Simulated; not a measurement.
This script makes an equation of state with a fit of Zr3Al, space group Pm-3m with the program, Python API.

`eos_zr3al.py`:
```python
"""Equation of state of Zr3Al."""

import dft as az
import numpy as np
from pymatgen.analysis.eos import EOS

VECTORS = np.array([
    [4.3917, 0.0, 0.0],
    [0.0, 4.3917, 0.0],
    [0.0, 0.0, 4.3917],
])
SITES = [
    ("Zr", [0.0, 0.5, 0.5]),
    ("Zr", [0.5, 0.0, 0.5]),
    ("Zr", [0.5, 0.5, 0.0]),
    ("Al", [0.0, 0.0, 0.0]),
]


def crystal_on(cell):
    crystal = az.Crystal(lattice=az.Lattice.of(cell))
    for symbol, position in SITES:
        crystal = crystal.atom(symbol, position)
    return crystal

# uniform scaling of the cell
volumes, energies = [], []
for scale in np.linspace(0.9, 1.1, 9):
    cell = VECTORS * scale ** (1 / 3)
    setup = crystal_on(cell).calculation()
    setup = setup.functional(az.Functional.R2SCAN).basis(750, density_ratio=4)
    setup = setup.occupations(az.OccupationsMethod.FERMI_DIRAC, width=0.05)
    setup = setup.scf(max_iterations=200).kpoints(5, 5, 5)
    report = setup.run(threads=1).report
    volumes.append(abs(np.linalg.det(cell)) / len(SITES))
    energies.append(report["free_energy_ev"] / len(SITES))
    print(f"V = {volumes[-1]:8.4f} A^3/atom  F = {energies[-1]:.5f} eV/atom")

for form in ["pourier_tarantola", "birch_murnaghan", "murnaghan"]:
    fit = EOS(eos_name=form).fit(volumes, energies)
    print(f"{form:18s} V0 {fit.v0:8.4f} A^3/atom  B0 {fit.b0_GPa:7.1f} GPa  B1 {fit.b1:5.2f}")
```

From its runs, with one value withheld:

| V (Å³/atom) | F less the lowest row shown (meV/atom) |
| --- | --- |
| 19.058 | 64.30 |
| 19.588 | 32.54 |
| 20.117 | ? |
| 20.646 | 1.53 |
| 21.176 | 0.00 |
| 21.705 | 6.48 |
| 22.234 | 20.13 |
| 22.764 | 40.23 |
| 23.293 | 66.09 |

What is the missing energy at 20.117 Å³ an atom?

A third-order Birch-Murnaghan fit, E = E0 + (9 V0 B0 / 16) [(t - 1)³ B' + (t - 1)² (6 - 4t)] with t = (V0/V)^(2/3), through the 8 rows shown gives V0 = 21.006 Å³, B0 = 99.7 GPa, B' = 3.41 and E0 = -0.43 meV. At V = 20.117 Å³, t = 1.02924, and the fit interpolates to 12.03 meV. The run gave 12.03 meV, a miss of 0.01 meV.

Caveats:
- The settings weren't tested for convergence.
- Spin is left out of this run.
- For a metal this k-point mesh is coarse: on a finer one energies can move by several to tens of meV an atom and pressures by half a GPa or more, differences at one mesh by less.
- The starting cell is as deposited in a crystallographic database; the results hold for this polymorph, which needn't be the stable one.
- Cost: of the order of 40 core-seconds.
